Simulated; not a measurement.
# MnAu (Pm-3m): single point with PBE

Aim: the single point of MnAu with PBE.

Everything below comes from runs of the program. Logs are shortened: lines on timing, memory, paths and dates and some standing lists are left out, and cuts for length are marked.

### 1 The crystal as given

Symmetry: Pm-3m, No. 221, cubic system. Conventional cell: a = 3.208 Å, b = 3.208 Å, c = 3.208 Å, α = 90.00°, β = 90.00°, γ = 90.00°. Au (site symmetry m-3m) is surrounded by 8 Mn at 2.78 Å. Mn (site symmetry m-3m) is surrounded by 8 Au at 2.78 Å.

The cell comes from a database or a generator and needn't be the stable form of this composition.

### 2 Single point, PBE, collinear spin, ferromagnetic start

Contents of input.yaml:

```yaml
crystal:
  lattice:
    - [3.20775807, 0.0, 0.0]
    - [0.0, 3.20775807, 0.0]
    - [0.0, 0.0, 3.20775807]
  atoms:
    - { symbol: Au, position: [0.0, 0.0, 0.0] }
    - { symbol: Mn, position: [0.5, 0.5, 0.5], spin: 4.0 }
hamiltonian:
  xc: pbe
  pseudopotentials: { kind: paw }
magnetization:
  spin_polarized: true
kpoints:
  mp_grid: { grid: [11, 11, 11] }
scf:
  occupations: { method: fermi_dirac, width: 0.05 }
output:
  forces: true
  stress: true
  eigenvalues: true
```

Potentials or basis: built-in PAW.

The run is started by

```sh
dft run input.yaml --threads 2 --pin off --max-ram 5632MiB --backend cpu --events-out ev --progress --plain --runs-dir out
```

What it wrote:

```text
Warning: RAYON_NUM_THREADS=2 ignored (pool sized by the plan → 2); use --threads N
Engine: dft, x86_64-unknown-linux-gnu
Pseudopotentials: kind: paw
Pseudopotential: Au, paw, valence charge 19, recommended cutoff 420 eV (normal), Au.paw
Pseudopotential: Mn, paw, valence charge 15, recommended cutoff 420 eV (normal), Mn.paw
Functional definition: PBE
  parameter kappa = 0.804
  parameter beta = 0.06672455060314922
  exchange = pbe_x(kappa = kappa, mu = beta*pi^2/3)
  correlation = pbe_c(beta = beta)
Crystal: 2 atoms, lattice volume = 33.007 Å³
Basis set: ecut = 420 eV, 619 PW (Γ), exchange–correlation on 48×48×48 points (8 copies of the dense FFT grid, shifted against one another)
Bands: 23, of which v1, the nominal top of the filled ones, is band 17 counted from 1 (16 counted from 0)
Symmetry: 48 space group operations
Space group: Pm-3m (ITA 221), of the structure as read, at distance tolerance 3.2e-5 Å
Magnetic group: BNS 221.92 (UNI 1594), of the structure as read, at distance tolerance 3.2e-5 Å
k-points: 56 of 1331
Non-local potential: Au, projectors of the file, l = 0: 3, l = 1: 2, l = 2: 2, l = 3: 1
Non-local potential: Mn, projectors of the file, l = 0: 3, l = 1: 2, l = 2: 3, l = 3: 1
PAW form: soft (Blöchl's): semilocal exchange-correlation on the pseudo side does not see the compensation charge
PAW one-centre angular grid: Au, 590 points (default); XC on 64 Gauss nodes
PAW one-centre angular grid: Mn, 590 points (default); XC on 64 Gauss nodes
Initial density: superposition of atomic densities (chi_scale 0.1, normalization cell, long waves kept (reshape's long-wave potential 0.00 eV rms))
Starting moments: Σ|m| = 4 μB on 1 of 2 sites
Initial wavefunctions: pseudopotential atomic-orbital guess
Functional: x = pbe(κ = 0.804, μ = 0.2195149727645171), c = pbe(β = 0.06672455060314922)
SCF iter   1: F=—  HF=-17052.402046 eV  |F-HF|=—  |Δ(HF+E_count)|=         —  Δρ=2.07e-1 (↑1.47e-1 ↓2.07e-1)  dr2=6.03e1  dr2_m=3.23e-1  M=3.568 μB ∫|m|=3.590 μB  β_m=0.30  ethr=3.10e-3  ⟨swp⟩=4.6  Hψ=9525  notcnv=0
Mixer restart at iter 1: flushing history
preconditioner: auto → none  [metal: Δε(μ)=0.003 eV  Ē_g=7.625 eV  σ=0.050 eV  W_gap=0.02  n_scr=6 (ndim 8)  ℏωp=27.4 eV  f_vac=0.000  D(μ)=4.92/eV (n_scr^D=80)  sad-step TF]
SCF iter   2: F=—  HF=-17049.274074 eV  |F-HF|=—  |Δ(HF+E_count)|=    3.13e0  Δρ=5.11e-2 (↑5.07e-2 ↓5.11e-2)  dr2=6.17e0  dr2_m=3.29e-2  M=3.904 μB ∫|m|=3.977 μB  β_m=0.35  ethr=3.10e-3  ⟨swp⟩=3.2  Hψ=6585  notcnv=0  defer=18
SCF iter   3: F=—  HF=-17048.137679 eV  |F-HF|=—  |Δ(HF+E_count)|=    1.14e0  Δρ=1.88e-2 (↑1.88e-2 ↓1.82e-2)  dr2=1.82e-1  dr2_m=4.18e-2  M=3.990 μB ∫|m|=4.106 μB  β_m=0.47  ethr=3.10e-3  ⟨swp⟩=2.9  Hψ=5197  notcnv=0  defer=34
SCF iter   4: F=—  HF=-17048.141538 eV  |F-HF|=—  |Δ(HF+E_count)|=   3.86e-3  Δρ=2.26e-2 (↑1.16e-2 ↓2.26e-2)  dr2=3.37e-1  dr2_m=1.30e-2  M=4.054 μB ∫|m|=4.185 μB  β_m=0.43  ethr=5.36e-4  ⟨swp⟩=2.9  Hψ=6194  notcnv=0  defer=59
SCF iter   5: F=—  HF=-17048.168025 eV  |F-HF|=—  |Δ(HF+E_count)|=   2.65e-2  Δρ=1.60e-2 (↑5.21e-3 ↓1.60e-2)  dr2=1.29e-1  dr2_m=2.43e-2  M=4.099 μB ∫|m|=4.237 μB  β_m=0.72  ethr=5.36e-4  ⟨swp⟩=2.3  Hψ=3941  notcnv=0  defer=66
SCF iter   6: F=—  HF=-17048.166975 eV  |F-HF|=—  |Δ(HF+E_count)|=   1.05e-3  Δρ=6.20e-3 (↑2.07e-3 ↓6.20e-3)  dr2=1.55e-2  dr2_m=3.96e-3  M=4.116 μB ∫|m|=4.258 μB  β_m=0.86  ethr=3.78e-4  ⟨swp⟩=2.2  Hψ=3579  notcnv=0  defer=66
SCF iter   7: F=—  HF=-17048.164944 eV  |F-HF|=—  |Δ(HF+E_count)|=   2.03e-3  Δρ=1.44e-3 (↑1.40e-3 ↓1.44e-3)  dr2=3.38e-4  dr2_m=5.49e-4  M=4.120 μB ∫|m|=4.267 μB  β_m=0.88  ethr=4.57e-5  ⟨swp⟩=2.0  Hψ=3793  notcnv=0  defer=65
SCF iter   8: F=—  HF=-17048.164908 eV  |F-HF|=—  |Δ(HF+E_count)|=   3.65e-5  Δρ=1.14e-3 (↑4.97e-4 ↓1.14e-3)  dr2=5.03e-4  dr2_m=1.60e-4  M=4.119 μB ∫|m|=4.267 μB  β_m=0.94  ethr=9.95e-7  ⟨swp⟩=2.0  Hψ=3124  notcnv=0  defer=64
SCF iter   9: F=—  HF=-17048.164837 eV  |F-HF|=—  |Δ(HF+E_count)|=   7.06e-5  Δρ=3.22e-4 (↑1.18e-4 ↓3.22e-4)  dr2=4.98e-5  dr2_m=1.06e-5  M=4.119 μB ∫|m|=4.268 μB  β_m=0.97  ethr=9.95e-7  ⟨swp⟩=1.8  Hψ=3042  notcnv=0  defer=65
SCF iter  10: F=—  HF=-17048.164829 eV  |F-HF|=—  |Δ(HF+E_count)|=   8.16e-6  Δρ=6.96e-6 (↑6.96e-6 ↓4.82e-6)  dr2=3.93e-8  dr2_m=3.21e-9  M=4.120 μB ∫|m|=4.268 μB  β_m=0.98  ethr=1.47e-7  ⟨swp⟩=2.1  Hψ=3370  notcnv=0  defer=65
SCF iter  11: F=-17048.164829 eV  HF=-17048.164829 eV  |F-HF|=9.48e-9  |Δ(HF+E_count)|=   3.73e-8  Δρ=3.30e-6 (↑2.02e-6 ↓3.30e-6)  dr2=1.06e-8  dr2_m=3.04e-10  M=4.120 μB ∫|m|=4.268 μB  ethr=1.16e-10  ⟨swp⟩=5.1  Hψ=9716  notcnv=0
SCF 1 converged in 11 iterations: F = -17048.164829 eV  dr2 = 1.06e-8
SCF converged after 11 iterations
Magnetization: 4.1196 μB (19.0598 up, 14.9402 down)
Absolute magnetization: 4.2691 μB (∫|ρ↑−ρ↓|, with the PAW one-centre terms)
Spin contamination: 0.1239 ħ² per cell (⟨S²⟩ above its minimum at these occupations)
Per-site moments (μB) at R_I (Å): [(0.09585457573357097, 1.1459249908484985), (3.930111214178168, 1.1459249908484985)]
Free energy (F): -17048.164829 eV
Harris-Foulkes:  -17048.164829 eV  (|F-HF|=9.48e-9)
Internal energy: -17048.155852 eV  (E = F + TS)
E sigma→0 (E₀):  -17048.160340 eV
Entropy (-TS):   -0.008978 eV (-4.489 meV/atom)
Fermi energy:    17.470800 eV
--- Per-component energies (eV) ---
  E_band       = -481.230379
  E_kinetic    = 904.247394
  E_local      = -3708.544531  (includes V_loc(G=0)·N_el)
  E_nonlocal   = 321.495757
  E_hartree    = 1543.285233
  E_xc         = -340.237647
  E_vxc        = -418.757533  (∫ρ·V_xc dr)
  E_paw        = -11010.596147  (= ΣΔE_a)
  E_vpaw       = -666.245785  (= ΣTr[D̂ρ^β])
  E_aug_tail   = 0.001463  (compensation charges beyond the density's cutoff)
  E_ewald      = -4757.807373
  E_smearing   = -0.008978  (= −TS)
  E_closure    = -0.000000  (closes the sum)
  Σ components = -17048.164829   (vs F -17048.164829, Δ=0.00e0)
--- Forces (eV/Å), atoms counted from 1 ---
  atom   1  Au    -0.00000000    -0.00000000    -0.00000000
  atom   2  Mn     0.00000000    -0.00000000     0.00000000
  max |Σ_I F_I| component: 4.12e-29 eV/Å
--- Stress (GPa, compression-positive) ---
        0.887662       0.000000       0.000000
        0.000000       0.887662       0.000000
        0.000000       0.000000       0.887662
  P = ⅓ Tr σ = 0.8877 GPa (8.877 kbar)
--- Band table (eV; the first three rows and the last of 112) ---
  k-point 0 ↑: bands = ["-88.5524", "-63.9758", "-39.9679", "-39.9679", "-39.9679", "-32.7087", "-32.7087", "-32.7087", "8.1889", "11.1663", "11.1663", "13.1045", "13.1045", "13.1045", "15.0417", "15.0417", "15.9392", "15.9392", "15.9392", "23.6198", "23.6198", "23.6198", "28.9196"]
  k-point 1 ↑: bands = ["-88.5523", "-63.9757", "-39.9703", "-39.9676", "-39.9676", "-32.7107", "-32.7086", "-32.7086", "8.3327", "11.2170", "11.2444", "13.0846", "13.0846", "13.1400", "14.9797", "15.0660", "15.8193", "15.8193", "15.8954", "22.6833", "23.9235", "23.9235", "29.3678"]
  k-point 2 ↑: bands = ["-88.5522", "-63.9754", "-39.9768", "-39.9670", "-39.9670", "-32.7162", "-32.7085", "-32.7085", "8.7496", "11.3625", "11.4636", "13.0315", "13.0315", "13.2413", "14.8035", "15.1307", "15.5266", "15.5266", "15.7720", "20.8580", "24.7643", "24.7643", "29.5855"]
  k-point 55 ↓: bands = ["-88.4615", "-59.7253", "-39.8876", "-39.8876", "-39.8876", "-28.5654", "-28.5654", "-28.5653", "11.7710", "11.8142", "11.8142", "14.3668", "14.3668", "15.9504", "16.3629", "16.3629", "19.6412", "19.6412", "20.7837", "23.2916", "23.9754", "23.9754", "24.6760"]
```

Run time: 3.3 s. Hardware: 2 threads of Intel Xeon at 2.70GHz, shared host; peak memory 0.4 GiB.

Results:

```
Free energy            : -17048.1648 eV
Pressure               : 0.9 GPa
Band gap on the k mesh : none (metal or under the smearing width)
Net moment             : 4.12 μB per cell
Absolute moment        : 4.27 μB per cell
Site moments           : Au +0.10; Mn +3.93 μB
```

Levels at points of the mesh, in eV from the Fermi level:
Spin up:
| k point | band 17 | band 18 | band 19 | band 20 | band 21 | band 22 |
| --- | --- | --- | --- | --- | --- | --- |
| (0.00, 0.00, 0.00) | -1.53 | -1.53 | -1.53 | 6.15 | 6.15 | 6.15 |
Spin down:
```tsv
k point	band 13	band 14	band 15	band 16	band 17	band 18
(0.00, 0.00, 0.00)	-3.98	-3.98	0.86	0.86	1.83	1.83
```
